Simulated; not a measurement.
# A run on CaGe₂ that went wrong

The input below was meant for crystalline CaGe₂, with PBE, plane waves and PAW.

```yaml
crystal:
  lattice:
    - [1.9876862757, 1.1475912063, 5.24761059]
    - [-1.9876862757, 1.1475912063, 5.24761059]
    - [0.0, -2.2951824126, 5.24761059]
  atoms:
    - { symbol: Ca, position: [0.0, 0.0, 0.0] }
    - { symbol: Ge, position: [0.798524, 0.798524, 0.798524] }
    - { symbol: Ge, position: [0.201476, 0.201476, 0.201476] }
basis:
  ecutwfc: 90
kpoints:
  mp_grid: { grid: [12, 12, 12] }
hamiltonian:
  xc: pbe
scf:
  occupations: { method: gaussian, width: 0.1 }
output:
  forces: true
  stress: true
  eigenvalues: true
```

From the log (HF is the Harris–Foulkes energy, dr2 the density residual in eV):

```text
Pseudopotential: Ca, paw, valence charge 10, recommended cutoff 420 eV (normal)
Pseudopotential: Ge, paw, valence charge 14, recommended cutoff 420 eV (normal)
Crystal: 3 atoms, lattice volume = 71.820 Å³
Basis set: ecut = 90 eV, 147 PW (Γ), FFT grids on a1−a3, a2−a3, a3, exchange–correlation on 30×30×36 points (8 copies of the dense FFT grid, shifted against one another)
Bands: 23, of which v1, the nominal top of the filled ones, is band 19 counted from 1 (18 counted from 0)
Symmetry: 12 space group operations
Space group: R-3m (ITA 166), of the structure as read, at distance tolerance 4.2e-5 Å
k-points: 189 of 1728
Initial density: superposition of atomic densities, corrected by the library's trained network
SCF iter   1: HF=-9959.731574 eV  Δρ=1.14e0  dr2=4.75e2
SCF iter   2: HF=-9622.296715 eV  Δρ=3.78e-1  dr2=7.17e1
SCF iter   3: HF=-9575.343156 eV  Δρ=6.03e-2  dr2=2.55e0
SCF iter   4: HF=-9575.053067 eV  Δρ=1.71e-2  dr2=4.65e-1
   ...
SCF iter   9: HF=-9574.794000 eV  Δρ=3.73e-5  dr2=1.05e-6
SCF iter  10: HF=-9574.794000 eV  Δρ=1.44e-5  dr2=1.49e-7
SCF iter  11: F=-9574.794000 eV  HF=-9574.794000 eV  Δρ=2.13e-6  dr2=3.22e-9
SCF 1 converged in 11 iterations: F = -9574.794000 eV  dr2 = 3.22e-9
SCF converged after 11 iterations
Free energy (F): -9574.794000 eV
E sigma→0 (E₀):  -9574.793424 eV
Entropy (-TS):   -0.001151 eV (-0.384 meV/atom)
Fermi energy:    3.230763 eV
--- Forces (eV/Å), atoms counted from 1 ---
  atom   1  Ca     0.00000000    -0.00000000     0.00000000
  atom   2  Ge    -0.00000000     0.00000000   -17.10898534
  atom   3  Ge     0.00000000    -0.00000000    17.10898534
--- Stress (GPa, compression-positive) ---
      132.755532       0.000000       0.000000
        0.000000     132.755532      -0.000000
        0.000000       0.000000     -49.218486
  P = ⅓ Tr σ = 72.0975 GPa (720.975 kbar)
```

Problem. The run converged, but its numbers aren't those of the intended crystal and state. Why?

Solution. The fault is a cutoff far under the potentials' need. The plane waves can't represent the pseudo-wavefunctions. The cure is the recommended cutoff.

Mended input, as a difference:

```diff
 basis:
-  ecutwfc: 90
+  ecutwfc: 420
```

Result of the mended run: a largest force of 0.186 eV/Å, no gap. The faulty run's energy lay 278 eV per atom higher.

Timing: of two timed runs behind this (PBE single point; inputs of 3 atoms), the shorter took 2.2 s of wall time and the longer 9.9 s, on 2 threads (processor not recorded). The program was a development build.
